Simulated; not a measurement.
Runs of the program on TlCrTe2. The structure is trigonal, space group P-3m1 (No. 164). The conventional cell has a = 4.110 Å, b = 4.110 Å, c = 7.949 Å, α = 90.00°, β = 90.00°, γ = 120.00°. Around Tl (site symmetry -3m) lie 6 Te at 3.46 Å and 2 Cr at 3.97 Å. Around Te (site symmetry 3m) lie 3 Cr at 2.78 Å. Cr (site symmetry -3m) is surrounded by 6 Te at 2.78 Å. The cell comes from a database or a generator and needn't be the stable form of this composition.

```tsv
spin	fixed moment (μB)	pressure (GPa)	moment (μB)	largest force (eV/Å)
collinear, ferromagnetic start	1.5	-2.6	1.50	(b)
collinear, ferromagnetic start	4.5	1.0	4.50	0.08
collinear, program default start	0.0	-3.7	0.00	0.56
collinear, ferromagnetic start	2.2	-1.5	2.20	0.37
collinear, ferromagnetic start	6.0	3.5	6.00	(a)
collinear, ferromagnetic start	3.0	0.0	3.00	0.16
collinear, ferromagnetic start	0.8	-1.6	0.80	0.37
collinear, ferromagnetic start	3.8	0.3	3.80	0.03
```

Alike in all rows: task single point; level PBE; potentials or basis built-in PAW; cell as given; k mesh 6 × 6 × 3; cutoff (eV) 420; smearing fermi-dirac 0.05 eV.

Question: Fill in the values left out.

Answer: (a) 0.46; (b) 0.47.

Caveats: the total moment is fixed, so each spin has its own Fermi level; the thresholds are loose for stress; a cell with one magnetic atom can't hold antiferromagnetic order, which such compounds often take (some runs).

Timing: 8 timed runs behind this (PBE single point; inputs of 4 atoms) took 3.9 to 11 s of wall time each (median 8.1 s), on 2 threads of Arm Neoverse V1. Launch command: `dft run input.yaml --threads 2 --pin off --max-ram 5632MiB --backend cpu --events-out ev --progress --plain --runs-dir out`. The hosts were shared, so the times are rough. The program was a development build.
